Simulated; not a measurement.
YIn₂₃P₂₄: course of a relaxation

These are results of DFT PBE, scalar-relativistic, plane waves, PAW, not measurements. Settings: 420 eV cutoff, 2×2×2 k-mesh, shifted by half a step, Gaussian smearing of 0.01 eV, no spin polarisation.

What was changed: Y on a In site (Wyckoff letter b), charge +0, atoms relaxed at the host's cell.

In a supercell of 48 atoms the defect feels its periodic images.

Spin polarisation was left out.

Command:

```bash
dft run input.yaml --threads 4 --pin off --max-ram 6144MiB --backend cpu --events-out ev --progress --plain --runs-dir out
```

Input:

```yaml
crystal:
  lattice:
    - [-8.4125513181, 0.0, -6.9050500627]
    - [4.2062756591, 7.2854831521, -6.9050500627]
    - [4.2062756591, -7.2854831521, -6.9050500627]
  atoms:
    - { symbol: "Y", position: [0.4999438536, 0.3332771869, 0.6666105203] }
    - { symbol: In, position: [0.1666105203, 0.9999438536, 0.3332771869] }
    - { symbol: In, position: [0.3332771869, 0.1666105203, 0.9999438536] }
    - { symbol: In, position: [0.8332771869, 0.1666105203, 0.4999438536] }
    - { symbol: In, position: [0.3332771869, 0.6666105203, 0.4999438536] }
    - { symbol: In, position: [0.9999438536, 0.3332771869, 0.1666105203] }
    - { symbol: In, position: [0.6666105203, 0.9999438536, 0.8332771869] }
    - { symbol: In, position: [0.4999438536, 0.8332771869, 0.1666105203] }
    - { symbol: In, position: [0.1666105203, 0.4999438536, 0.8332771869] }
    - { symbol: In, position: [0.9999438536, 0.8332771869, 0.6666105203] }
    - { symbol: In, position: [0.6666105203, 0.4999438536, 0.3332771869] }
    - { symbol: In, position: [0.8332771869, 0.6666105203, 0.9999438536] }
    - { symbol: In, position: [0.8332771869, 0.4999438536, 0.6666105203] }
    - { symbol: In, position: [0.4999438536, 0.1666105203, 0.3332771869] }
    - { symbol: In, position: [0.6666105203, 0.3332771869, 0.9999438536] }
    - { symbol: In, position: [0.1666105203, 0.3332771869, 0.4999438536] }
    - { symbol: In, position: [0.6666105203, 0.8332771869, 0.4999438536] }
    - { symbol: In, position: [0.3332771869, 0.4999438536, 0.1666105203] }
    - { symbol: In, position: [0.9999438536, 0.1666105203, 0.8332771869] }
    - { symbol: In, position: [0.8332771869, 0.9999438536, 0.1666105203] }
    - { symbol: In, position: [0.4999438536, 0.6666105203, 0.8332771869] }
    - { symbol: In, position: [0.3332771869, 0.9999438536, 0.6666105203] }
    - { symbol: In, position: [0.9999438536, 0.6666105203, 0.3332771869] }
    - { symbol: In, position: [0.1666105203, 0.8332771869, 0.9999438536] }
    - { symbol: P, position: [0.3750558131, 0.2083891464, 0.5417224797] }
    - { symbol: P, position: [0.0417224797, 0.8750558131, 0.2083891464] }
    - { symbol: P, position: [0.2083891464, 0.0417224797, 0.8750558131] }
    - { symbol: P, position: [0.7083891464, 0.0417224797, 0.3750558131] }
    - { symbol: P, position: [0.2083891464, 0.5417224797, 0.3750558131] }
    - { symbol: P, position: [0.8750558131, 0.2083891464, 0.0417224797] }
    - { symbol: P, position: [0.5417224797, 0.8750558131, 0.7083891464] }
    - { symbol: P, position: [0.3750558131, 0.7083891464, 0.0417224797] }
    - { symbol: P, position: [0.0417224797, 0.3750558131, 0.7083891464] }
    - { symbol: P, position: [0.8750558131, 0.7083891464, 0.5417224797] }
    - { symbol: P, position: [0.5417224797, 0.3750558131, 0.2083891464] }
    - { symbol: P, position: [0.7083891464, 0.5417224797, 0.8750558131] }
    - { symbol: P, position: [0.7083891464, 0.3750558131, 0.5417224797] }
    - { symbol: P, position: [0.3750558131, 0.0417224797, 0.2083891464] }
    - { symbol: P, position: [0.5417224797, 0.2083891464, 0.8750558131] }
    - { symbol: P, position: [0.0417224797, 0.2083891464, 0.3750558131] }
    - { symbol: P, position: [0.5417224797, 0.7083891464, 0.3750558131] }
    - { symbol: P, position: [0.2083891464, 0.3750558131, 0.0417224797] }
    - { symbol: P, position: [0.8750558131, 0.0417224797, 0.7083891464] }
    - { symbol: P, position: [0.7083891464, 0.8750558131, 0.0417224797] }
    - { symbol: P, position: [0.3750558131, 0.5417224797, 0.7083891464] }
    - { symbol: P, position: [0.2083891464, 0.8750558131, 0.5417224797] }
    - { symbol: P, position: [0.8750558131, 0.5417224797, 0.2083891464] }
    - { symbol: P, position: [0.0417224797, 0.7083891464, 0.8750558131] }
  host:
    lattice:
      - [4.2062756591, 0.0, 0.0]
      - [-2.1031378295, 3.6427415761, 0.0]
      - [0.0, 0.0, 6.9050500627]
    atoms:
      - { symbol: In, position: [0.6666666667, 0.3333333333, 0.5001684392] }
      - { symbol: In, position: [0.3333333333, 0.6666666667, 0.0001684392] }
      - { symbol: P, position: [0.6666666667, 0.3333333333, 0.8748325608] }
      - { symbol: P, position: [0.3333333333, 0.6666666667, 0.3748325608] }
basis:
  ecutwfc: 420
  xc_grid: 2
kpoints:
  mp_grid: { grid: [2, 2, 2], shift: [0.5, 0.5, 0.5] }
hamiltonian:
  xc: pbe
scf:
  occupations: { method: gaussian, width: 0.01 }
output:
  forces: true
  stress: false
  eigenvalues: true
  charged_corrections:
    defect_position: [0.49994385, 0.33327719, 0.66661052]
    epsilon: [[13.8952, 0.0, 0.0], [0.0, 13.8952, 0.0], [0.0, 0.0, 14.9082]]
  write_density: true
  write_potential: true
  elf: true
  volumetric_format: npy
relax:
  adjacent_minimum: "off"
  f_tol: 0.025
  max_steps: 45
```

F is the free energy.

Steps:

| step | F − F(1) (eV) | largest force component (eV/Å) |
| --- | --- | --- |
| 1 | 0.0000 | 1.066 |
| 2 | -0.1496 | 0.598 |
| 3 | -0.2459 | 0.140 |
| 4 | -0.2505 | 0.011 |
| 5 | -0.2505 | 0.011 |

Relaxed structure:

```
CELL_PARAMETERS angstrom
-8.41255 0.00000 -6.90505
4.20628 7.28548 -6.90505
4.20628 -7.28548 -6.90505
ATOMIC_POSITIONS crystal
Y 0.50183 0.33516 0.66850
In 0.16652 0.99985 0.33319
In 0.33219 0.16433 0.00240
In 0.83573 0.16552 0.49766
In 0.33099 0.66906 0.49885
In 0.00047 0.33329 0.16571
In 0.66821 0.99760 0.83579
In 0.49996 0.83238 0.16714
In 0.16427 0.50246 0.83488
In 0.99905 0.83380 0.66662
In 0.66913 0.50155 0.33094
In 0.83185 0.66518 0.99852
In 0.83675 0.50086 0.66544
In 0.49925 0.16546 0.33172
In 0.66752 0.33211 0.00341
In 0.16506 0.33259 0.49879
In 0.66629 0.83347 0.49991
In 0.33324 0.49963 0.16680
In 0.00014 0.16657 0.83296
In 0.83336 0.99933 0.16662
In 0.49878 0.67008 0.83419
In 0.33212 0.99839 0.66592
In 0.99995 0.66669 0.33266
In 0.16600 0.83328 0.00003
P 0.37172 0.20506 0.53839
P 0.04174 0.87508 0.20841
P 0.20828 0.04127 0.87476
P 0.70809 0.04161 0.37460
P 0.20793 0.54143 0.37494
P 0.87621 0.20761 0.04188
P 0.54227 0.87675 0.70832
P 0.37428 0.70855 0.04288
P 0.04341 0.37499 0.70894
P 0.87522 0.70954 0.54095
P 0.54166 0.37561 0.21008
P 0.70671 0.54005 0.87338
P 0.71848 0.37688 0.53567
P 0.37443 0.03948 0.20907
P 0.54354 0.20233 0.88515
P 0.04240 0.20776 0.37281
P 0.54137 0.70809 0.37568
P 0.20902 0.37471 0.04142
P 0.87476 0.04235 0.70804
P 0.70887 0.87255 0.04323
P 0.36900 0.55182 0.71021
P 0.20615 0.87574 0.54110
P 0.87656 0.54220 0.20588
P 0.03922 0.70989 0.87553
```

The run converged. Time: 3.7 min on 4 threads of Arm Neoverse V1 (shared host), peak memory 3.2 GiB.